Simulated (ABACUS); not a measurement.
# ZnO (zincite) (P6_3mc) in ABACUS: further runs, part 2 of 2

ABACUS 3.10.1. The steps go on from the part before.

## 5. Single point, SCAN

The input, INPUT:

```
INPUT_PARAMETERS
suffix              ZnO
calculation         scf
basis_type          pw
pseudo_dir          ./
symmetry            1
dft_functional      scan
ecutwfc             97
pseudo_rcut         10
nspin               1
nbands              38
ks_solver           dav
smearing_method     fd
smearing_sigma      0.00367493
scf_thr             1e-08
scf_nmax            100
mixing_type         broyden
mixing_beta         0.7
cal_force           1
cal_stress          1
mixing_tau          1
out_chg             1
kpar                4
```

The input, STRU:

```
ATOMIC_SPECIES
Zn 65.3800 Zn_ONCV_PBE-1.2.upf
O 15.9990 O_ONCV_PBE-1.2.upf

LATTICE_CONSTANT
6.1403022146

LATTICE_VECTORS
1.0000000000 0.0000000000 0.0000000000
-0.5000000000 0.8660254038 0.0000000000
0.0000000000 0.0000000000 1.6020977390

ATOMIC_POSITIONS
Cartesian

Zn
0.0
2
0.5000000000 0.2886751346 0.0000000000 1 1 1
-0.0000000001 0.5773502692 0.8010488695 1 1 1

O
0.0
2
-0.0000000001 0.5773502692 1.4082599335 1 1 1
0.5000000000 0.2886751346 0.6072110640 1 1 1
```

The input, KPT:

```
K_POINTS
0
Gamma
6 6 3 0 0 0
```

Potentials or basis: SG15 ONCV 1.2 PBE, plane waves.

Launch:

```
OMP_NUM_THREADS=1 mpirun -np 4 abacus > log
```

running log:

```text
ABACUS v3.10.1

               Atomic-orbital Based Ab-initio Computation at UStc

 ------------------------------------------------------------------------------------

 READING GENERAL INFORMATION
                           global_out_dir = OUT.ZnO/
                           global_in_card = INPUT
                               pseudo_dir = ./
                              orbital_dir =
                                    DSIZE = 4
                                    GSIZE = 1

 READING UNITCELL INFORMATION
                                    ntype = 2
                  lattice constant (Bohr) = 6.1403
              lattice constant (Angstrom) = 3.24931

 READING ATOM TYPE 1
[... 377 lines left out ...]
       1       -117.454      0.0185185
       2       -117.454      0.0185185
       3       -70.7366      0.0185185
       4       -70.7335      0.0185185
       5       -70.7319      0.0185185
       6       -70.7319      0.0185185
[... 150 lines left out ...]
      37        29.7301        0.00000
      38        31.2706        0.00000

------------------------------------------------------------------------------------------
 TOTAL-FORCE (eV/Angstrom)
------------------------------------------------------------------------------------------
                       Zn1         0.0000000000         0.0000000000        -0.0600199015
                       Zn2         0.0000000000         0.0000000000        -0.0600199015
                        O1         0.0000000000         0.0000000000         0.0600199015
                        O2         0.0000000000         0.0000000000         0.0600199015
------------------------------------------------------------------------------------------

----------------------------------------------------------------
 TOTAL-STRESS (KBAR)
----------------------------------------------------------------
       -18.6337027171        -0.0000000000         0.0000000000
         0.0000000000       -18.6337027164        -0.0000000000
         0.0000000000        -0.0000000000        -2.7047239054
----------------------------------------------------------------
 TOTAL-PRESSURE: -13.324043 KBAR

 --------------------------------------------
 !FINAL_ETOT_IS -11764.3683895685608150 eV
 --------------------------------------------
```

stdout:

```text
ABACUS v3.10.1

               Atomic-orbital Based Ab-initio Computation at UStc

 dft_functional readin is: scan
 dft_functional in pseudopot file is: PBE
 Please make sure this is what you need
 dft_functional readin is: scan
[... 39 lines left out ...]
 DA10    -1.17643684e+04  -1.72991310e-07   6.5162e-10   2.4975e-05
----------------------------------------------------------------
 TOTAL-STRESS (KBAR)
----------------------------------------------------------------
       -18.6337027171        -0.0000000000         0.0000000000
         0.0000000000       -18.6337027164        -0.0000000000
         0.0000000000        -0.0000000000        -2.7047239054
----------------------------------------------------------------
 TOTAL-PRESSURE: -13.324043 KBAR
```

Results:

```
Free energy            : -11764.3684 eV
Pressure               : -1.3 GPa
Largest force          : 0.060 eV/Å
Band gap on the k mesh : 1.20 eV, direct
```

Forces in eV/Å, atoms in the order of the input:
```
Zn   0.000  0.000 -0.060
Zn   0.000  0.000 -0.060
O    0.000  0.000  0.060
O    0.000  0.000  0.060
```

Caveat: the potentials were made for another functional, which shifts forces and pressure.

## 6. The runs side by side

| level | potentials or basis | k mesh | cutoff (eV) | SCF threshold on the density | eigensolver | gap on the mesh (eV) | pressure (GPa) | largest force (eV/Å) |
| --- | --- | --- | --- | --- | --- | --- | --- | --- |
| LDA | GBRV ultrasoft 1.5 LDA, plane waves | 7 × 7 × 4 | 544 | 1e-08 | dav | 0.74 | -6.1 | 0.06 |
| PBE | PseudoDojo NC SR 0.4.1 PBE standard, DZP LCAO (the cutoffs set its grid) | 8 × 8 × 5 | 1361 | 1e-07 | genelpa | 0.92 | - | 0.08 |
| SCAN | SG15 ONCV 1.2 PBE, plane waves | 6 × 6 × 3 | 1320 | 1e-08 | dav | 1.20 | -1.3 | 0.06 |

Alike in all rows: task single point; no spin polarisation; cell as given; smearing fermi-dirac 0.05 eV.

Caveats: the atomic orbitals were generated for these runs and aren't a published set (some runs); the local potential of these files has a noisy tail that shifts the pressure, which isn't listed (some runs); the basis of atomic orbitals isn't converged, which shifts pressures, moduli and gaps (some runs); the potentials were made for another functional, which shifts forces and pressure (some runs).

Total energies depend on the potentials used, so only differences within one code and one set of settings carry meaning.

## 7. Comparison with measurements

Step 2. Measured gap of ZnO: 3.37 eV (quoted in “Electronic structure of alkaline earth and post-transition metal oxides”, 2009, arxiv:0908.1581). This calculation gives 0.74 eV (-2.63 eV). So large a miss can be the level of theory's own, or it may mean another phase, state or a wrong row. The value is that of LDA, without temperature or zero-point motion. Semilocal functionals fall short of measured gaps as a rule.

Step 3. A measured gap of ZnO is 3.37 eV (quoted in “Electronic structure of alkaline earth and post-transition metal oxides”, 2009, arxiv:0908.1581); the calculated 0.92 eV misses it by -2.45 eV. So large a miss can be the level of theory's own, or it may mean another phase, state or a wrong row. The value is that of PBE in an atomic basis (PseudoDojo NC SR 0.4.1 PBE standard, DZP LCAO (the cutoffs set its grid)), whose error adds to the functional's,, without temperature or zero-point motion. Semilocal functionals fall short of measured gaps as a rule.

Step 5. Measured gap of ZnO: 3.37 eV (quoted in “Electronic structure of alkaline earth and post-transition metal oxides”, 2009, arxiv:0908.1581). This calculation gives 1.20 eV (-2.17 eV). So large a miss can be the level of theory's own, or it may mean another phase, state or a wrong row. The value is that of SCAN, without temperature or zero-point motion.
